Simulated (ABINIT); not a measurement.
# GaAs (P6_3mc) in ABINIT: a series of runs

Aim: see how the results for GaAs move with the level of theory and the settings. Levels: BP86, LDA. Tasks: band structure, equation of state.

Program: ABINIT 10.8.3 (patched build). These are calculated values, not measurements. Logs are shortened: lines on timing, memory, paths and dates and some standing lists are left out, and cuts for length are marked. The log counts tension as positive stress, the text compression.

## 1. The structure

The structure is hexagonal, space group P6_3mc (No. 186). The conventional cell has a = 3.994 Å, b = 3.994 Å, c = 6.586 Å, α = 90.00°, β = 90.00°, γ = 120.00°. As (site symmetry 3m) has 4 Ga at 2.45 to 2.46 Å as nearest neighbours. Around Ga (site symmetry 3m) lie 4 As at 2.45 to 2.46 Å.

Measurements of this composition are mostly on another form, of space group No. 216.

## 2. Band structure, BP86

run.abi reads:

```
ndtset 2

pp_dirpath "./"
pseudos "As.GGA_PBE-JTH.xml, Ga.GGA_PBE-JTH.xml"

acell 3*1.0 Angstrom
rprim
     3.9935904432     0.0000000000     0.0000000000
    -1.9967952216     3.4585507761     0.0000000000
     0.0000000000     0.0000000000     6.5861091900
ntypat 2
znucl 33 31
natom 4
typat 1 1 2 2
xcart
     1.9967952218     1.1528502586     5.7563641512
    -0.0000000002     2.3057005175     2.4633095562
     1.9967952218     1.1528502586     3.2929498759
    -0.0000000002     2.3057005175     6.5860044709 Angstrom

ecut 462.593566 eV
pawecutdg 34.0
pawxcdev 0

ixc -106132

occopt 3
tsmear 0.00183747

nstep 100

iomode 3
prtwf 0
prteig 0
prtebands 0
prtden1 1

kptopt1 1
ngkpt1 8 8 4
nshiftk1 1
shiftk1 0.0 0.0 0.0
nband1 34
tolvrs1 1.0e-9

iscf2 -2
getden2 1
nband2 40
nbdbuf2 4
tolwfr2 1.0e-11
kptopt2 -7
ndivsm2 6
prteig2 1
prtvol2 -3
kptbounds2
     0.0000000000     0.0000000000     0.0000000000
     0.5000000000     0.0000000000     0.0000000000
     0.3333333333     0.3333333333     0.0000000000
     0.0000000000     0.0000000000     0.0000000000
     0.0000000000     0.0000000000     0.5000000000
     0.5000000000     0.0000000000     0.5000000000
     0.3333333333     0.3333333333     0.5000000000
     0.0000000000     0.0000000000     0.5000000000
```

Potentials or basis: JTH PAW PBE v2.0.

Launch:

```console
$ abinit run.abi > log 2>&1
```

run.abo:

```text
.Version 10.8.3 of ABINIT
 DATASET    1 : space group P6_3 m c (#186); Bravais hP (primitive hexag.)
================================================================================
 Values of the parameters that define the memory need for DATASET  1.
     intxc =       0    ionmov =       0      iscf =      17    lmnmax =      18
     lnmax =       6     mgfft =      48  mpssoang =       3    mqgrid =    3267
     natom =       4  nloc_mem =       2    nspden =       1   nspinor =       1
    nsppol =       1      nsym =      12    n1xccc =       1    ntypat =       2
    occopt =       3   xclevel =       2
       mpw =        2073          nfft =       43200          nkpt =          30
 PAW method is used; the additional fine FFT grid is defined by:
   mgfftf=        72    nfftf =    115200
================================================================================
================================================================================

 DATASET    2 : space group P6_3 m c (#186); Bravais hP (primitive hexag.)
================================================================================
 Values of the parameters that define the memory need for DATASET  2.
     intxc =       0    ionmov =       0      iscf =      -2    lmnmax =      18
     lnmax =       6     mgfft =      48  mpssoang =       3    mqgrid =    3267
     natom =       4  nloc_mem =       2    nspden =       1   nspinor =       1
    nsppol =       1      nsym =      12    n1xccc =       1    ntypat =       2
    occopt =       3   xclevel =       2
       mpw =        2073          nfft =       43200          nkpt =          69
 PAW method is used; the additional fine FFT grid is defined by:
   mgfftf=        72    nfftf =    115200
================================================================================
================================================================================

--------------------------------------------------------------------------------
------------- Echo of variables that govern the present computation ------------
--------------------------------------------------------------------------------
 -outvars: echo values of preprocessed input variables --------
            acell      1.8897261259E+00  1.8897261259E+00  1.8897261259E+00 Bohr
              amu      7.49215900E+01  6.97230000E+01
             ecut      1.70000000E+01 Hartree
           getden1          0
           getden2          1
             iscf1         17
             iscf2         -2
              ixc     -106132
           jdtset        1    2
           kptopt1          1
           kptopt2         -7
         kptrlatt        8    0    0      0    8    0      0    0    4
          kptrlen1     4.97837704E+01
          kptrlen2     3.00000000E+01
            natom           4
            nband1         34
            nband2         40
           nbdbuf1          0
           nbdbuf2          4
           ndtset           2
           ndivsm1          0
           ndivsm2          6
            ngfft          30      30      48
          ngfftdg          40      40      72
             nkpt1         30
             nkpt2         69
            nstep         100
             nsym          12
           ntypat           2
           occopt           3
        pawecutdg      3.40000000E+01 Hartree
         pawxcdev           0
        prtebands           0
           prteig1          0
           prteig2          1
           prtvol1          0
           prtvol2         -3
            prtwf           0
            rprim      3.9935904432E+00  0.0000000000E+00  0.0000000000E+00
                      -1.9967952216E+00  3.4585507761E+00  0.0000000000E+00
                       0.0000000000E+00  0.0000000000E+00  6.5861091900E+00
           shiftk1     0.00000000E+00  0.00000000E+00  0.00000000E+00
           shiftk2     5.00000000E-01  5.00000000E-01  5.00000000E-01
          spgroup         186
           tolvrs1     1.00000000E-09
           tolvrs2     0.00000000E+00
[... 1160 lines left out ...]
 Non-SCF case, kpt   69 (  0.00000  0.00000  0.50000), residuals and eigenvalues=
  5.15E-12  8.39E-12  2.56E-12  5.43E-12  9.01E-12  7.36E-12  5.12E-12  2.50E-12
  9.00E-12  5.91E-12  4.83E-12  7.98E-12  4.98E-12  7.07E-12  6.84E-12  6.53E-12
  2.10E-12  3.59E-12  4.94E-12  8.54E-12  5.12E-12  8.05E-12  3.91E-12  5.57E-12
  6.01E-12  4.17E-12  6.14E-12  5.82E-12  6.87E-12  9.87E-12  1.88E-12  2.54E-12
  4.48E-12  6.78E-12  2.15E-12  4.36E-12  3.56E-12  3.55E-12  2.80E-12  4.69E-12
 -1.1364E+00 -1.1364E+00 -1.1362E+00 -1.1362E+00 -1.1362E+00 -1.1362E+00
 -1.1360E+00 -1.1360E+00 -1.1360E+00 -1.1360E+00 -3.9115E-01 -3.9115E-01
 -3.8934E-01 -3.8934E-01 -3.8934E-01 -3.8934E-01 -3.8684E-01 -3.8684E-01
 -3.8684E-01 -3.8684E-01 -2.8628E-01 -2.8628E-01  2.1715E-03  2.1715E-03
  1.3340E-01  1.3340E-01  1.3340E-01  1.3340E-01  2.1082E-01  2.1082E-01
  3.1779E-01  3.1779E-01  3.1779E-01  3.1779E-01  3.7109E-01  3.7109E-01
  4.7377E-01  4.7377E-01  5.3545E-01  5.3545E-01

--- !ResultsGS
iteration_state: {dtset: 2, }
comment   : Summary of ground state results
lattice_vectors:
- [  7.5467922,   0.0000000,   0.0000000, ]
- [ -3.7733961,   6.5357138,   0.0000000, ]
- [  0.0000000,   0.0000000,  12.4459426, ]
lattice_lengths: [   7.54679,    7.54679,   12.44594, ]
lattice_angles: [ 90.000,  90.000, 120.000, ] # degrees, (23, 13, 12)
lattice_volume:   6.1387961E+02
convergence: {deltae:  0.000E+00, res2:  0.000E+00, residm:  9.970E-12, diffor:  0.000E+00, }
etotal    :  -3.86230162E+02
entropy   :   0.00000000E+00
fermie    :   1.66954982E-01
cartesian_stress_tensor: null
pressure_GPa: null
xred      :
- [  6.6667E-01,   3.3333E-01,   8.7402E-01, As]
- [  3.3333E-01,   6.6667E-01,   3.7402E-01, As]
- [  6.6667E-01,   3.3333E-01,   4.9998E-01, Ga]
- [  3.3333E-01,   6.6667E-01,   9.9998E-01, Ga]
cartesian_forces: null
force_length_stats: {min: null, max: null, mean: null, }
...

 Integrated electronic density in atomic spheres:
 ------------------------------------------------
 Atom  Sphere_radius  Integrated_density
    1        2.10392         12.73053121
    2        2.10392         12.73053121
    3        2.10359         11.07258396
    4        2.10359         11.07258396

================================================================================

 ----iterations are completed or convergence reached----

 Mean square residual over all n,k,spin=   57.360E-13; max=  99.705E-13
 reduced coordinates (array xred) for    4 atoms
       0.666666666667      0.333333333333      0.874015900001
       0.333333333333      0.666666666667      0.374015900001
       0.666666666667      0.333333333333      0.499984100005
       0.333333333333      0.666666666667      0.999984100005

 cartesian coordinates (angstrom) at end:
    1      1.99679522160000     1.15285025870000     5.75636415120000
    2     -0.00000000000000     2.30570051740000     2.46330955620000
    3      1.99679522160000     1.15285025870000     3.29294987590000
    4     -0.00000000000000     2.30570051740000     6.58600447090000
 length scales=  1.889726125908  1.889726125908  1.889726125908 bohr
              =  1.000000000000  1.000000000000  1.000000000000 angstroms
 Eigenvalues (hartree) for nkpt=  69  k points:
 kpt#   1, nband= 40, wtk=  1.00000, kpt=  0.0000  0.0000  0.0000 (reduced coord)
  -1.13636   -1.13635   -1.13624   -1.13624   -1.13623   -1.13623   -1.13597   -1.13597
  -1.13595   -1.13595   -0.39250   -0.38967   -0.38955   -0.38955   -0.38908   -0.38908
  -0.38707   -0.38707   -0.38665   -0.38665   -0.31106   -0.24810   -0.08693    0.11382
   0.11382    0.15256    0.15929    0.15929    0.17318    0.18438    0.28774    0.28774
   0.30104    0.35765    0.35765    0.42736    0.45748    0.45748    0.49586    0.49947
 kpt#   2, nband= 40, wtk=  1.00000, kpt=  0.0455  0.0000  0.0000 (reduced coord)
  -1.13635   -1.13635   -1.13624   -1.13624   -1.13623   -1.13622   -1.13597   -1.13597
  -1.13595   -1.13595   -0.39252   -0.38966   -0.38961   -0.38953   -0.38906   -0.38906
  -0.38708   -0.38707   -0.38666   -0.38665   -0.31027   -0.24749   -0.08654    0.10453
   0.11212    0.14043    0.15203    0.15820    0.18933    0.19332    0.28598    0.28968
   0.30323    0.35670    0.36079    0.43257    0.44767    0.45547    0.48819    0.50960
 kpt#   3, nband= 40, wtk=  1.00000, kpt=  0.0909  0.0000  0.0000 (reduced coord)
  -1.13635   -1.13635   -1.13624   -1.13624   -1.13623   -1.13622   -1.13597   -1.13596
  -1.13595   -1.13595   -0.39259   -0.38982   -0.38959   -0.38948   -0.38900   -0.38899
  -0.38711   -0.38707   -0.38670   -0.38663   -0.30790   -0.24567   -0.08544    0.08482
   0.10746    0.11563    0.14880    0.15501    0.20659    0.21178    0.28325    0.29516
[... 383 lines left out ...]
   0.11107    0.11107    0.12757    0.12757    0.23353    0.23353    0.30734    0.30734
   0.32881    0.32881    0.37224    0.37224    0.48111    0.48111    0.52695    0.52807
 kpt#  68, nband= 40, wtk=  1.00000, kpt=  0.0256  0.0256  0.5000 (reduced coord)
  -1.13635   -1.13635   -1.13623   -1.13623   -1.13623   -1.13623   -1.13596   -1.13596
  -1.13596   -1.13596   -0.39119   -0.39119   -0.38932   -0.38932   -0.38932   -0.38932
  -0.38685   -0.38685   -0.38684   -0.38684   -0.28558   -0.28558    0.00178    0.00178
   0.12629    0.12629    0.13195    0.13195    0.21810    0.21810    0.31453    0.31453
   0.32049    0.32049    0.37203    0.37203    0.47557    0.47557    0.53331    0.53352
 kpt#  69, nband= 40, wtk=  1.00000, kpt=  0.0000  0.0000  0.5000 (reduced coord)
  -1.13635   -1.13635   -1.13623   -1.13623   -1.13623   -1.13623   -1.13596   -1.13596
  -1.13596   -1.13596   -0.39115   -0.39115   -0.38934   -0.38934   -0.38934   -0.38934
  -0.38684   -0.38684   -0.38684   -0.38684   -0.28628   -0.28628    0.00217    0.00217
   0.13340    0.13340    0.13340    0.13340    0.21082    0.21082    0.31779    0.31779
   0.31779    0.31779    0.37109    0.37109    0.47377    0.47377    0.53545    0.53545

== END DATASET(S) ==============================================================
================================================================================

 -outvars: echo values of variables after computation  --------
            acell      1.8897261259E+00  1.8897261259E+00  1.8897261259E+00 Bohr
           etotal1    -3.8623016238E+02
            fcart1    -0.0000000000E+00 -0.0000000000E+00 -3.3238814247E-04
                      -0.0000000000E+00 -0.0000000000E+00 -3.3238814247E-04
                      -0.0000000000E+00 -0.0000000000E+00  3.3238814247E-04
                      -0.0000000000E+00 -0.0000000000E+00  3.3238814247E-04
            rprim      3.9935904432E+00  0.0000000000E+00  0.0000000000E+00
                      -1.9967952216E+00  3.4585507761E+00  0.0000000000E+00
                       0.0000000000E+00  0.0000000000E+00  6.5861091900E+00
           strten1    -1.0062007532E-04 -1.0062007514E-04 -9.8702512220E-05
                       0.0000000000E+00  0.0000000000E+00  0.0000000000E+00
           xangst      1.9967952216E+00  1.1528502587E+00  5.7563641512E+00
                      -7.3896267683E-17  2.3057005174E+00  2.4633095562E+00
                       1.9967952216E+00  1.1528502587E+00  3.2929498759E+00
                      -7.3896267683E-17  2.3057005174E+00  6.5860044709E+00
             xred      6.6666666667E-01  3.3333333333E-01  8.7401590000E-01
                       3.3333333333E-01  6.6666666667E-01  3.7401590000E-01
                       6.6666666667E-01  3.3333333333E-01  4.9998410001E-01
                       3.3333333333E-01  6.6666666667E-01  9.9998410001E-01
 Calculation completed.
```

Wall time 94 s (1 thread of AMD EPYC 9R45 (Zen 5), shared host); peak memory 0.19 GiB.

What came out:

- Free energy: -10509.8581 eV
- Pressure: 2.9 GPa
- Largest force: 0.017 eV/Å
- Band gap on the k mesh: 0.38 eV, direct
- Band gap along the path: 0.38 eV, direct
- Valence electrons inside the program's atomic spheres: As 12.73; Ga 11.07

Forces in eV/Å, atoms in the order of the input:
```
As   0.000  0.000 -0.017
As   0.000  0.000 -0.017
Ga   0.000  0.000  0.017
Ga   0.000  0.000  0.017
```

Levels at the corners of the path, in eV from the valence-band top:
```tsv
point	band 26	band 27	band 28	band 29	band 30	band 31
Γ	-0.18	0.00	0.00	0.38	0.68	3.50
M	-2.70	-2.39	-1.21	1.34	2.26	3.81
K	-3.04	-3.04	-2.80	2.27	4.66	4.66
Γ	-0.18	0.00	0.00	0.38	0.68	3.50
A	-0.70	-0.70	-0.70	1.40	1.40	4.31
L	-2.20	-2.08	-2.08	1.28	1.28	2.96
H	-3.82	-1.74	-1.74	2.04	2.04	4.77
A	-0.70	-0.70	-0.70	1.40	1.40	4.31
```

Caveat: the PAW data sets were made with another functional, which shifts forces and pressure a little.

(Continued in part 2 of 2.)
